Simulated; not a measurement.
Steps from a short run of molecular dynamics on a 1×1×1 supercell (7 atoms) of ZnGa₂Te₄ (I-4), relaxed with r2SCAN; forces from PBE, 4×4×4 mesh, Fermi-Dirac smearing of 0.039 eV, a Nosé-Hoover thermostat at fixed volume, set at 450 K. Classical nuclei, no spin polarisation; a few dozen steps show the first response, not equilibrium.

Cell vectors in Å:
```
-3.0085  3.0085  5.9507
 3.0085 -3.0085  5.9507
 3.0085  3.0085 -5.9507
```

Task: At 16 fs the positions in Å are
```
Zn  -0.045   0.032   0.042
Ga  -0.015   0.034   5.967
Ga   2.957   0.041   3.027
Te   1.620  -1.436   7.532
Te   1.625   1.413  -1.599
Te   1.410   1.566   4.354
Te   1.421   4.417   1.555
```
What are the forces, and how far does the free energy (smearing included) lie above that of step 0, with the atoms on their sites?

Result: 11.5 meV an atom; forces in eV/Å:
```
Zn   0.311  -0.213  -0.445
Ga   0.200  -0.411  -0.123
Ga   0.597  -0.550  -0.389
Te  -0.448   0.442   0.299
Te  -0.173   0.035   0.060
Te  -0.339   0.598   0.239
Te  -0.148   0.099   0.358
```

Task: At 20 fs the positions in Å are
```
Zn  -0.054   0.040   0.050
Ga  -0.018   0.041   5.970
Ga   2.947   0.048   3.038
Te   1.631  -1.440   7.534
Te   1.632   1.408  -1.604
Te   1.408   1.565   4.350
Te   1.418   4.415   1.551
```
What are the forces, and how far does the free energy (smearing included) lie above that of step 0, with the atoms on their sites?

Result: 17.5 meV an atom; forces in eV/Å:
```
Zn   0.392  -0.280  -0.554
Ga   0.242  -0.494  -0.155
Ga   0.735  -0.678  -0.485
Te  -0.588   0.532   0.359
Te  -0.232   0.080   0.101
Te  -0.402   0.698   0.323
Te  -0.148   0.142   0.411
```

Task: At 36 fs the positions in Å are
```
Zn  -0.083   0.060   0.069
Ga  -0.023   0.055   5.980
Ga   2.924   0.063   3.071
Te   1.663  -1.451   7.546
Te   1.657   1.389  -1.623
Te   1.395   1.571   4.337
Te   1.402   4.413   1.538
```
What are the forces, and how far does the free energy (smearing included) lie above that of step 0, with the atoms on their sites?

Result: 37.6 meV an atom; forces in eV/Å:
```
Zn   0.625  -0.490  -0.863
Ga   0.341  -0.682  -0.227
Ga   1.039  -0.963  -0.719
Te  -0.984   0.800   0.524
Te  -0.396   0.211   0.240
Te  -0.513   0.886   0.514
Te  -0.112   0.239   0.532
```

Timing: the PBE dynamics run behind this (7 atoms in its input) took 4.1 min of wall time on 4 threads of Arm Neoverse N1, with a peak memory of 1.1 GiB. Command: `dft run input.yaml --threads 4 --pin off --max-ram 4608MiB --backend cpu --events-out ev --progress --plain --runs-dir out`. The host was shared, and the program was a development build.
